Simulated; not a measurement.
# RuTe2 (Te2Ru-type): one cell under locks on the spin (series 3), part 2 of 2

What does it cost to force the spins of RuTe2 (Te2Ru-type) into other sizes and orders? Cell and atoms stay fixed.

DFT PBEsol without U, plane waves, PAW.

## 5. Antiferromagnetic start, free

The input, input.yaml:

```yaml
crystal:
  lattice:
    - [5.29150005, 0.0, 0.0]
    - [0.0, 6.40430006, 0.0]
    - [0.0, 0.0, 4.01180004]
  atoms:
    - { symbol: Te, position: [0.2181, 0.3676, 0.0] }
    - { symbol: Te, position: [0.7819, 0.6324, 0.0] }
    - { symbol: Te, position: [0.7181, 0.1324, 0.5] }
    - { symbol: Te, position: [0.2819, 0.8676, 0.5] }
    - { symbol: Ru, position: [0.0, 0.0, 0.0], spin: 4.0 }
    - { symbol: Ru, position: [0.5, 0.5, 0.5], spin: -4.0 }
basis:
  ecutwfc: 420
  ecutrho_ratio: 4
kpoints:
  mp_grid: { grid: [4, 3, 5] }
hamiltonian:
  xc: pbesol
scf:
  occupations: { method: gaussian, width: 0.05 }
  lower_state_search: "off"
  max_iter: 150
output:
  forces: true
  stress: true
  eigenvalues: true
  populations: true
  hubbard: { sites: [{ site: 4, l: d }, { site: 5, l: d }] }
  write_density: true
  write_potential: true
  elf: true
  volumetric_format: npy
magnetization:
  spin_polarized: true
```

On the command line:

```sh
dft run input.yaml --threads 4 --pin off --max-ram 6144MiB --backend cpu --events-out ev --progress --plain --runs-dir out
```

What it wrote, cut to the lines that bear on the results:

```text
Warning: RAYON_NUM_THREADS=4 ignored (pool sized by the plan → 4); use --threads N
[...]
Pseudopotentials: kind: paw
Pseudopotential: Te, paw, valence charge 16, recommended cutoff 420 eV (normal), Te.paw
Pseudopotential: Ru, paw, valence charge 16, recommended cutoff 420 eV (normal), Ru.paw
Functional definition: PBEsol
[...]
Crystal: 6 atoms, lattice volume = 135.953 Å³
Basis set: ecut = 420 eV, 2665 PW (Γ), exchange–correlation on 72×90×54 points (8 copies of the dense FFT grid, shifted against one another)
Bands: 63, of which v1, the nominal top of the filled ones, is band 48 counted from 1 (47 counted from 0)
Symmetry: 4 space group operations
Space group: P2/m (ITA 10), of the structure as read, at distance tolerance 5.1e-5 Å
Magnetic group: BNS 58.397 (UNI 495), of the structure as read, at distance tolerance 5.1e-5 Å
k-points: 21 of 60
[...]
Starting moments: Σ|m| = 8 μB on 2 of 6 sites
[...]
WARN: the starting moments were not kept: the SCF closed with an absolute magnetisation of 5.5e-6 μB, where they sum to 8 μB in size (2 sites). That is at most 0.1 of that sum. Measured as dr2_m measures the in/out step, that magnetisation stands 1.7e-12 eV from none, at or under the [...]
--- Band table (eV; the first three rows and the last of 42) ---
[...]
--- Löwdin populations: 6 sites ---
  site symbol       q [e]    m [muB]
     0     Te     15.7555     0.0000
     1     Te     15.7555     0.0000
     2     Te     15.7555    -0.0000
     3     Te     15.7555    -0.0000
     4     Ru     16.2417    -0.0000
     5     Ru     16.2417     0.0000
  spilling = 0.005150 (of n_electrons = 96.000000)
--- Occupation matrices: 2 shells (Löwdin-built; ε = 2.00e-2, provisional) ---
  Ru4 d_4D: site group C2h (2/m)
  Ru4 d_4D up     Tr n = 3.8218  λ = 0.565 0.610 0.855 0.863 0.929  [xz 0.78 Bg(1.00) | xy 0.53 Ag(1.00) | 2× yz 0.39 Ag(0.50) | z2 0.76 Ag(1.00)]
  Ru4 d_4D dn     Tr n = 3.8218  λ = 0.565 0.610 0.855 0.863 0.929  [xz 0.78 Bg(1.00) | xy 0.53 Ag(1.00) | 2× yz 0.39 Ag(0.50) | z2 0.76 Ag(1.00)]
  Ru5 d_4D: site group C2h (2/m)
  Ru5 d_4D up     Tr n = 3.8218  λ = 0.565 0.610 0.855 0.863 0.929  [xz 0.78 Bg(1.00) | xy 0.53 Ag(1.00) | 2× yz 0.39 Ag(0.50) | z2 0.76 Ag(1.00)]
  Ru5 d_4D dn     Tr n = 3.8218  λ = 0.565 0.610 0.855 0.863 0.929  [xz 0.78 Bg(1.00) | xy 0.53 Ag(1.00) | 2× yz 0.39 Ag(0.50) | z2 0.76 Ag(1.00)]
  Tr n, λ and their labels are of the run-group-symmetrised matrices; stabiliser: 16 of 16 elements of G0×{1,Θ} (closed), max defect 1.8e-6 at τ = 4.2e-3
```

Run time: 15 s. Hardware: 4 threads of Arm Neoverse V1, shared host; peak memory 0.67 GiB.

End state: a gap on the mesh of 0.64 eV, pressure -0.9 GPa, no moment over 0.05 μB in any sphere, largest force component 0.23 eV/Å, 4 symmetry operations imposed.

The shells' filling, with natural orbitals sorted by occupation:

| shell | channel | electrons | over 0.8 | 0.2 to 0.8 | under 0.2 |
| --- | --- | --- | --- | --- | --- |
| Ru 4d (atom 5) | up | 3.82 | 3 | 2 | 0 |
| Ru 4d (atom 5) | down | 3.82 | 3 | 2 | 0 |

Density in a lattice plane of the grid's cell (edges 5.29 and 6.40 Å, at 0.000 of the third edge), which holds Te and Ru.

Values in e/Å³, 12 rows by 10 columns:
```
 5.81  2.67  0.38  0.12  0.05  0.03  0.05  0.13  0.39  2.37
 0.61  0.37  0.16  0.08  0.05  0.04  0.10  0.24  0.41  0.51
 0.31  0.13  0.07  0.05  0.05  0.08  0.27  0.94  1.73  0.74
 0.36  0.11  0.06  0.05  0.06  0.14  0.59  6.89 13.65  2.99
 0.40  0.21  0.18  0.16  0.12  0.17  0.57  5.45 11.05  2.38
 0.41  0.56  1.03  0.67  0.29  0.17  0.29  0.67  1.03  0.56
 0.40  2.38 11.05  5.45  0.57  0.17  0.12  0.16  0.18  0.21
 0.36  2.99 13.65  6.89  0.59  0.14  0.06  0.05  0.06  0.11
 0.31  0.74  1.73  0.94  0.27  0.08  0.05  0.05  0.07  0.13
 0.61  0.51  0.41  0.24  0.10  0.04  0.05  0.08  0.16  0.37
 5.81  2.37  0.39  0.13  0.05  0.03  0.05  0.12  0.38  2.67
10.08  6.18  0.61  0.13  0.05  0.03  0.05  0.13  0.61  6.18
```
Columns run along the first of these edges and rows up along the second, over one cell in 10 and 12 even steps from the bottom left corner. Atoms in the plane (fractional): Te at (0.22, 0.37), Te at (0.78, 0.63), Ru at (0.00, 0.00).

ELF in the same plane.

Ten even steps from ' ' (0.01) to '@' (0.70):
```
##@@@@##==----::..      ..::----==**@@%%
%%@@##==----::..        ..::====----++##
======----::::..        ::++####**==----
==------::....        ::++**####%%%%##++
##==--....          ::==******++++**##%%
##++::            ..--****++--..  ::++##
##++::..          ..--****==..      --**
##**==--------::....--++**==..      --**
@@%%##********++--::::++****==::::--++##
@@%%##**********++--::--++**********##%%
@@##++--::::==****++::::--++********##%%
##**--      ..==**++--....::--------==**
##**--      ..==****--..          ..::++
####++::  ..--++****--..            ::++
##%%##**++++******==::          ....--==
==++##%%%%####**++::        ....::------
==----==**####++::        ..::::----====
%%##++----====::..        ..::----==##@@
##%%@@**==----::..      ..::----==##@@@@
..**@@%%==----::..      ..::----==%%@@**
```
Columns run along the first of these edges and rows up along the second, over one cell in 20 and 20 even steps from the bottom left corner. Atoms in the plane (fractional): Te at (0.22, 0.37), Te at (0.78, 0.63), Ru at (0.00, 0.00).

Both are smooth fields of the valence electrons: close to the nuclei they are not physical.

Maxima of ELF outside the ion cores: 0.69 on the Te–Te line, 1.4 Å from Te; 0.65 beside Te, off the lines to its neighbours, 1.2 Å from Te; 0.64 on the Te–Ru line, 1.2 Å from Te.

## 6. Ferrimagnetic site moments held at first, then free

Edit input.yaml of step 5 so:

```diff
@@ -11,3 +11,3 @@
     - { symbol: Ru, position: [0.0, 0.0, 0.0], spin: 4.0 }
-    - { symbol: Ru, position: [0.5, 0.5, 0.5], spin: -4.0 }
+    - { symbol: Ru, position: [0.5, 0.5, 0.5], spin: -1.6 }
 basis:
@@ -29,7 +29,4 @@
   hubbard: { sites: [{ site: 4, l: d }, { site: 5, l: d }] }
-  write_density: true
-  write_potential: true
-  elf: true
-  volumetric_format: npy
 magnetization:
   spin_polarized: true
+  spin_locking: { lock_spins: true, n_iters: 12 }
```

The lock is temporary (n_iters 12) and is released on the way.

On the command line:

```sh
dft run input.yaml --threads 4 --pin off --max-ram 6144MiB --backend cpu --events-out ev --progress --plain --runs-dir out
```

What it wrote, cut to the lines that bear on the results:

```text
Warning: output.stress: scf.convergence.dr2_threshold = 1e-7 eV (the SCF's general default) is looser than the 6e-10 eV advised for a printed stress (1e-10 eV for each atom of the cell: 6). What an SCF threshold leaves in a stress goes as its square root, and in the free energy as the [...]
Warning: RAYON_NUM_THREADS=4 ignored (pool sized by the plan → 4); use --threads N
[...]
Pseudopotentials: kind: paw
Pseudopotential: Te, paw, valence charge 16, recommended cutoff 420 eV (normal), Te.paw
Pseudopotential: Ru, paw, valence charge 16, recommended cutoff 420 eV (normal), Ru.paw
Functional definition: PBEsol
[...]
Crystal: 6 atoms, lattice volume = 135.953 Å³
Basis set: ecut = 420 eV, 2665 PW (Γ), exchange–correlation on 72×90×54 points (8 copies of the dense FFT grid, shifted against one another)
Bands: 61, of which v1, the nominal top of the filled ones, is band 48 counted from 1 (47 counted from 0)
Symmetry: 4 space group operations
Space group: P2/m (ITA 10), of the structure as read, at distance tolerance 5.1e-5 Å
Magnetic group: BNS 10.42 (UNI 49), of the structure as read, at distance tolerance 5.1e-5 Å
k-points: 21 of 60
[...]
WARN: the starting moments were not kept: the SCF closed with an absolute magnetisation of 2.3e-6 μB, where they sum to 5.6 μB in size (2 sites). That is at most 0.1 of that sum. Measured as dr2_m measures the in/out step, that magnetisation stands 5.1e-13 eV from none, at or under the [...]
        0.000072      -0.945736      -0.000000
        0.000000      -0.000000      -0.906974
  P = ⅓ Tr σ = -0.9173 GPa (-9.173 kbar)
--- Band table (eV; the first three rows and the last of 42) ---
[...]
--- Löwdin populations: 6 sites ---
  site symbol       q [e]    m [muB]
     0     Te     15.7555     0.0000
     1     Te     15.7555     0.0000
     2     Te     15.7555    -0.0000
     3     Te     15.7555    -0.0000
     4     Ru     16.2417     0.0000
     5     Ru     16.2417    -0.0000
  spilling = 0.005150 (of n_electrons = 96.000000)
--- Occupation matrices: 2 shells (Löwdin-built; ε = 2.00e-2, provisional) ---
  Ru4 d_4D: site group C2h (2/m)
  Ru4 d_4D up     Tr n = 3.8218  λ = 0.565 0.610 0.855 0.863 0.929  [xz 0.78 Bg(1.00) | xy 0.53 Ag(1.00) | 2× yz 0.39 Ag(0.50) | z2 0.76 Ag(1.00)]
  Ru4 d_4D dn     Tr n = 3.8218  λ = 0.565 0.610 0.855 0.863 0.929  [xz 0.78 Bg(1.00) | xy 0.53 Ag(1.00) | 2× yz 0.39 Ag(0.50) | z2 0.76 Ag(1.00)]
  Ru5 d_4D: site group C2h (2/m)
  Ru5 d_4D up     Tr n = 3.8218  λ = 0.565 0.610 0.855 0.863 0.929  [xz 0.78 Bg(1.00) | xy 0.53 Ag(1.00) | 2× yz 0.39 Ag(0.50) | z2 0.76 Ag(1.00)]
  Ru5 d_4D dn     Tr n = 3.8218  λ = 0.565 0.610 0.855 0.863 0.929  [xz 0.78 Bg(1.00) | xy 0.53 Ag(1.00) | 2× yz 0.39 Ag(0.50) | z2 0.76 Ag(1.00)]
  Tr n, λ and their labels are of the run-group-symmetrised matrices; stabiliser: 16 of 16 elements of G0×{1,Θ} (closed), max defect 1.2e-6 at τ = 4.2e-3
```

Wall time 24 s (4 threads of Arm Neoverse V1, shared host); peak memory 0.66 GiB.

End state: a gap on the mesh of 0.64 eV, pressure -0.9 GPa, no moment over 0.05 μB in any sphere, largest force component 0.23 eV/Å, 4 symmetry operations imposed.

The shells' filling, with natural orbitals sorted by occupation:

| shell | channel | electrons | over 0.8 | 0.2 to 0.8 | under 0.2 |
| --- | --- | --- | --- | --- | --- |
| Ru 4d (atom 5) | up | 3.82 | 3 | 2 | 0 |
| Ru 4d (atom 5) | down | 3.82 | 3 | 2 | 0 |

## 7. The states in order of energy

What follows sums up all 2 parts.

Energies count from the lowest free state and have the smearing extrapolated to zero.

| start | energy (meV/atom) | gap (eV) | pressure (GPa) | largest moment (μB) | SCF cycles | time |
| --- | --- | --- | --- | --- | --- | --- |
| ferromagnetic start, free, default search (earlier series) | 0.0 | 0.64 | -0.9 | 0.00 | 11 | 10 s |
| antiferromagnetic start, free | 0.0 | 0.64 | -0.9 | 0.00 | 16 | 15 s |
| ferrimagnetic site moments held at first, then free | 0.0 | 0.64 | -0.9 | 0.00 | 36 | 24 s |
| total moment held at first, then free, 4.00 μB per cell | 0.0 | 0.64 | -0.9 | 0.00 | 25 | 14 s |
| no spin polarisation | 0.0 | 0.64 | -0.9 | 0.00 | 6 | 3.2 s |
| total moment locked, 6.00 μB per cell [held] | 916.0 | metal | 12.4 | 1.65 | 9 | 7.7 s |

The 4 free runs end within about 1 meV/atom of each other. The run with the program's default settings reaches the lowest one found. Spin polarisation gains nothing here. The cheapest of the held states, «total moment locked, 6.00 μB per cell», lies +916 meV/atom from the lowest free state; part of that can come from another filling of the orbitals. The lowest state found need not be the ground state, and the geometry wasn't relaxed for any of them.
